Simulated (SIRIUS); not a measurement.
Runs of SIRIUS 7.12.0 on BiTeBr. It takes space group P3m1 (No. 156, trigonal). Conventional cell: a = 4.310 Å, b = 4.310 Å, c = 6.808 Å, α = 90.00°, β = 90.00°, γ = 120.00°. Bi (site symmetry 3m) is surrounded by 3 Te at 3.03 Å and 3 Br at 3.11 Å. Around Te (site symmetry 3m) lie 3 Bi at 3.03 Å. Around Br (site symmetry 3m) lie 3 Bi at 3.11 Å. The cell is a database's computed one.

```csv
task,level,reference energy of the basis,start of the SCF,gap on the mesh (eV),V0 of scaled cells (Å³/atom),B0 (GPa),largest force (eV/Å)
equation of state,LDA,-,-,-,34.57,48,-
band structure,PBEsol,0.1 Ha,LDA density,1.22,-,-,0.11
band structure,LDA,0.1 Ha,LDA density,1.15,-,-,(b)
equation of state,PBEsol,-,-,-,(a),43,-
```

Alike in all rows: potentials or basis all-electron FP-LAPW, apw+lo standard; no spin polarisation; cell as given; k mesh 7 × 7 × 4; cutoff (eV) 167; smearing fermi-dirac 0.05 eV.

Estimate the missing entries.

(a) 35.54; (b) 0.18.

Caveats: the cell was scaled at fixed shape and fractional positions, which overstates the stiffness of a crystal with free parameters, most of all of layers and chains (some runs); spin-orbit coupling is left out, which moves the levels of the heavy elements (some runs); spin-orbit coupling is left out, which as a rule narrows the gap of such compounds by several tenths of an eV (some runs); this functional lacks dispersion, which binds the layers, so the pressure and a relaxed spacing across them are unreliable (some runs).

A k mesh can miss the band edges, and the runs leave out spin-orbit coupling on Bi, Br, Te.

Not every run made on this cell is shown here.

Wall time of the runs with 3 atoms in the input: LDA band structure, 6.6 min; PBEsol band structure, 7.2 min; LDA equation of state, 27 min; PBEsol equation of state, 41 min. They ran on one thread of various Arm Neoverse and Intel Xeon processors. The times give a sense of scale, and aren't a controlled comparison. The hosts were shared, so the times are rough.
